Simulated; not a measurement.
Calculated Ba-135 nuclear quadrupole resonance for BaH₂

Cell: a structure deposited in the COD, its atoms then relaxed with PBE in this cell.

Space group Pnma (No. 62); a = 6.7920, b = 4.1680, c = 7.8580 Å.

| site | Wyckoff | site symmetry | x | y | z |
| --- | --- | --- | --- | --- | --- |
| Ba | 4c | .m. | 0.2606 | 0.2500 | 0.8882 |
| H5 | 4c | .m. | 0.0279 | 0.2500 | 0.1812 |
| H9 | 4c | .m. | 0.6459 | 0.2500 | 0.9282 |

One atom of each set is listed.

The numbers come from a DFT calculation (PBE, plane waves and PAW, scalar-relativistic, 420 eV cutoff, Γ-centred 4×7×4 k-points, Fermi–Dirac smearing 0.02 eV).

Ba-135: I = 3/2, Q = 153.0 mb (year-2017 value). Static lattice, zero field.

**Question.** Predict the zero-field Ba-135 lines of each site.

**Answer.** For I = 3/2 there is one line, ν = (|C_Q|/2)(1 + η²/3)^½.

```
site  atoms  V_zz (10²¹ V/m²)  C_Q (MHz)     η  line frequencies (MHz)
  Ba      4              5.16       19.1  0.81                    10.5
```

**Question.** And for Ba-137 (I = 3/2, Q = 236.0 mb) on Ba?

**Answer.** C_Q scales with Q to 29.4 MHz, with lines at 16.2 MHz.

Without spin–orbit coupling (the program notes it for Ba) the gradients can shift by some per cent, and by up to a factor of two, as the program warns.

Time and hardware: the run behind this (12 atoms in its input) needed 1.9 min of wall time on one thread of Arm Neoverse N1. The command was `dft run input.yaml --threads 1 --pin off --max-ram 2560MiB --backend cpu --events-out ev --progress --plain --runs-dir out`. The host was shared with other jobs. The program was a development build.
